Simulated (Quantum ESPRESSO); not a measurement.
A run of Quantum ESPRESSO 7.5 is set up as follows.

Contents of pw.in:

```
&CONTROL
  calculation = 'scf'
  prefix = 'pwscf'
  outdir = './tmp'
  pseudo_dir = './pseudo'
  tprnfor = .true.
  tstress = .true.
  disk_io = 'low'
/
&SYSTEM
  ibrav = 0
  celldm(1) = 8
  nat = 3
  ntyp = 2
  ecutwfc = 45
  ecutrho = 360
  nbnd = 15
  occupations = 'smearing'
  smearing = 'fd'
  degauss = 0.00367493
/
&ELECTRONS
  conv_thr = 6d-10
  electron_maxstep = 120
  mixing_beta = 0.5
/
ATOMIC_SPECIES
Ca    40.0780 ca_pbesol_v1.uspp.F.UPF
C     12.0110 c_pbesol_v1.2.uspp.F.UPF
CELL_PARAMETERS alat
 -0.4569118245142   0.4569118245142   0.7563891586138
  0.4569118245142  -0.4569118245142   0.7563891586138
  0.4569118245142   0.4569118245142  -0.7563891586138
ATOMIC_POSITIONS crystal
Ca     0.0000000000    0.0000000000    0.0000000000
C      0.4021072800    0.4021072800    0.0000000000
C      0.5978927200    0.5978927200    0.0000000000
K_POINTS automatic
8 8 8 1 1 1
```

Contents of gamma.in:

```
&CONTROL
  calculation = 'bands'
  prefix = 'pwscf'
  outdir = './tmp'
  pseudo_dir = './pseudo'
  disk_io = 'low'
  verbosity = 'high'
/
&SYSTEM
  ibrav = 0
  celldm(1) = 8
  nat = 3
  ntyp = 2
  ecutwfc = 45
  ecutrho = 360
  nbnd = 15
  occupations = 'smearing'
  smearing = 'fd'
  degauss = 0.00367493
/
&ELECTRONS
  conv_thr = 1d-08
  electron_maxstep = 120
  mixing_beta = 0.5
  diago_full_acc = .true.
  startingwfc = 'random'
/
ATOMIC_SPECIES
Ca    40.0780 ca_pbesol_v1.uspp.F.UPF
C     12.0110 c_pbesol_v1.2.uspp.F.UPF
CELL_PARAMETERS alat
 -0.4569118245142   0.4569118245142   0.7563891586138
  0.4569118245142  -0.4569118245142   0.7563891586138
  0.4569118245142   0.4569118245142  -0.7563891586138
ATOMIC_POSITIONS crystal
Ca     0.0000000000    0.0000000000    0.0000000000
C      0.4021072800    0.4021072800    0.0000000000
C      0.5978927200    0.5978927200    0.0000000000
K_POINTS crystal
1
0.0 0.0 0.0 1
```

The input scf2.in:

```
&CONTROL
  calculation = 'scf'
  prefix = 'pwscf'
  outdir = './tmp'
  pseudo_dir = './pseudo'
  tprnfor = .true.
  tstress = .true.
  disk_io = 'low'
/
&SYSTEM
  ibrav = 0
  celldm(1) = 8
  nat = 3
  ntyp = 2
  ecutwfc = 45
  ecutrho = 360
  nbnd = 15
  occupations = 'fixed'
/
&ELECTRONS
  conv_thr = 1d-13
  electron_maxstep = 120
  mixing_beta = 0.5
  startingpot = 'file'
/
ATOMIC_SPECIES
Ca    40.0780 ca_pbesol_v1.uspp.F.UPF
C     12.0110 c_pbesol_v1.2.uspp.F.UPF
CELL_PARAMETERS alat
 -0.4569118245142   0.4569118245142   0.7563891586138
  0.4569118245142  -0.4569118245142   0.7563891586138
  0.4569118245142   0.4569118245142  -0.7563891586138
ATOMIC_POSITIONS crystal
Ca     0.0000000000    0.0000000000    0.0000000000
C      0.4021072800    0.4021072800    0.0000000000
C      0.5978927200    0.5978927200    0.0000000000
K_POINTS automatic
8 8 8 1 1 1
```

Contents of ph.in:

```
dielectric of CaC2
&INPUTPH
  prefix = 'pwscf'
  outdir = './tmp'
  tr2_ph = 1d-18
  fildyn = 'dyn'
  niter_ph = 90
  alpha_mix(1) = 0.7
  epsil = .true.
  trans = .false.
  zeu = .true.
/
0.0000000000 0.0000000000 0.0000000000
```

Potentials or basis: GBRV 1.5 PBEsol.

Launch:

```console
$ OMP_NUM_THREADS=1 pw.x -in pw.in > pw.out
$ OMP_NUM_THREADS=1 pw.x -in gamma.in > gamma.out
$ OMP_NUM_THREADS=1 pw.x -in scf2.in > scf2.out
$ OMP_NUM_THREADS=1 ph.x -in ph.in > ph.out
```

Estimate the electronic dielectric tensor (diagonal).

3.69, 3.69, 4.72.

What does it give for the Born charges (mean of the diagonal)?

Ca +2.25; C -1.13 e.

Predict the pressure.

-1.1 GPa.

Predict the largest force.

0.862 eV/Å.

Born effective charge tensors (e):
atom 1, Ca
```
2.36 0.00 0.00
0.00 2.36 0.00
0.00 0.00 2.03
```
atom 2, C
```
-1.18  0.00  0.00
 0.00 -1.18  0.00
 0.00  0.00 -1.02
```
atom 3, C
```
-1.18  0.00  0.00
 0.00 -1.18  0.00
 0.00  0.00 -1.02
```

Cost: the Quantum ESPRESSO run behind this (3 atoms in its input) took 11 min of wall time on one thread of Intel Xeon at 2.5 GHz (Skylake/Cascade Lake). The host was shared with other jobs.
